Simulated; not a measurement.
A surface is cut from this relaxed crystal of Ga$_{2}$O$_{3}$:

Space group C2/m (No. 12). a = 12.277 Å, b = 3.047 Å, c = 5.811 Å, α = 90.00°, β = 103.72°, γ = 90.00°
```tsv
atom	site	symmetry	x	y	z
Ga	4i	m	0.0905	0.0000	0.7953
Ga	4i	m	0.1588	0.5000	0.3145
O	4i	m	0.1652	0.0000	0.1095
O	4i	m	0.1732	0.0000	0.5628
O	4i	m	0.4963	0.0000	0.2560
```

Miller indices refer to the conventional cell of C2/m (No. 12), a = 12.277 Å, b = 3.047 Å, c = 5.811 Å, α = 90.00°, β = 103.72°, γ = 90.00°. The bulk's gap is 2.22 eV.

The (100) slab of 10 planes, 10.9 Å thick with 15 Å of vacuum as cut; outer planes Ga (top) and O (bottom).

Level of theory: DFT PBEsol, scalar-relativistic, plane waves, PAW. Plane waves to 420 eV, a k mesh through Γ of 9×5×1 on the computed 20-atom cell and Gaussian smearing (0.05 eV); no spin polarisation. The cell repeats along c with a dipole correction in the vacuum.

With the atoms at the bulk's places:

* Surface energy (mean of both faces): 4.06 J/m²
* Gap of the slab on the mesh: none (metal or semimetal)
* Work function: 4.07 eV (top), 9.36 eV (bottom)
* Dipole of the slab along +c, per cell: 0.52 e·Å

(1) What changes when all atoms relax within this surface cell and its symmetry?

The gap is read on a mesh, which can miss the band edges, so it can be too wide. Spin polarisation was left out, and a magnetic state may lie lower. Gaps are read on the k points sampled, so a band crossing between them can be missed.

## Answers

(1) The energy falls by 1.183 J/m² a face, and the largest move is 0.82 Å.

```
Surface energy (mean of both faces)   : 2.88 J/m²
Gap of the slab on the mesh           : 0.30 eV
Dipole of the slab along +c, per cell : 0.13 e·Å
```

| plane (bottom to top) | atoms | spacing to next, bulk (Å) | relaxed (Å) | change (%) | rumpling (Å) |
| --- | --- | --- | --- | --- | --- |
| 1 | O2 | 1.079 | 1.033 | -4.3 | 0.081 |
| 2 | Ga | 0.898 | 0.763 | -15.0 | 0.000 |
| 3 | GaO2 | 2.010 | 2.173 | +8.1 | 0.626 |
| 4 | GaO2 | 0.898 | 0.945 | +5.3 | 0.245 |
| 5 | Ga | 1.079 | 1.058 | -2.0 | 0.000 |
| 6 | O2 | 1.079 | 1.028 | -4.8 | 0.014 |
| 7 | Ga | 0.898 | 0.964 | +7.4 | 0.000 |
| 8 | GaO2 | 2.010 | 2.115 | +5.3 | 0.115 |
| 9 | GaO2 | 0.898 | 1.226 | +36.6 | 0.494 |
| 10 | Ga |  |  |  | 0.000 |

Wall times, where recorded: PBEsol single point (2 runs, 10 to 20 atoms), 43 s to 3.8 min each on 1 to 2 threads; PBEsol relaxation (20 atoms), 7.3 min on 2 threads; PBEsol cell relaxation (10 atoms), 16 min on one thread. They ran on Intel Xeon 6975P-C (Granite Rapids) or Intel Xeon at 2.5 GHz (Skylake/Cascade Lake). Launch command of the longest: `dft run input.yaml --threads 1 --pin off --max-ram 2560MiB --backend cpu --events-out ev --progress --plain --runs-dir out`. The times give a sense of scale, and aren't a controlled comparison. The hosts were shared with other jobs. The program was a development build.
